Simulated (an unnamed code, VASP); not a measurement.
**One calculation of Na2S, two programs**

```
Na S
1.0
     0.00000    3.30297    3.30297
     3.30297    0.00000    3.30297
     3.30297    3.30297    0.00000
Na S
2 1
Direct
  0.25000 0.25000 0.25000
  0.75000 0.75000 0.75000
  0.00000 0.00000 0.00000
```

Alike in both runs: task single point; functional r2SCAN; k mesh 6 × 6 × 6; occupations gaussian, width 0.02 eV; no spin polarisation.

```csv
,VASP,unnamed code
version,VASP 6.6.1,unnamed code
potentials or method,"VASP PAW PBE potentials, release 64 (Na_pv, S)","scalar-relativistic, plane waves, PAW"
plane-wave cutoff (eV),520,500
valence electrons in the cell,20,24
```

The unnamed code gave:

- gap on the k mesh at the Fermi level (eV): 2.94
- least direct gap on the mesh (eV): 2.94
- pressure (GPa): -1.2

Q: What did VASP give for the same quantities?

A: gap on the k mesh at the Fermi level (eV): 2.96; least direct gap on the mesh (eV): 2.96; pressure (GPa): -1.4.

The functional is the same, so the differences come from potentials, cutoffs and numerics. The two sets of potentials don't hold the same shells in valence.

Caveats: the PAW data sets were made with another functional, which shifts forces and pressure a little (VASP).

How long it took:

- unnamed code: 5.8 s of wall time on 1 thread (processor not recorded), started by `dft run input.yaml --threads 1 --pin off --max-ram 1331MiB --backend cpu --events-out ev --progress --plain --runs-dir out`.

Each time is that of a single run on a host shared with other jobs, which can slow it. A time includes anything else that the run computed. The unnamed code was a development build.
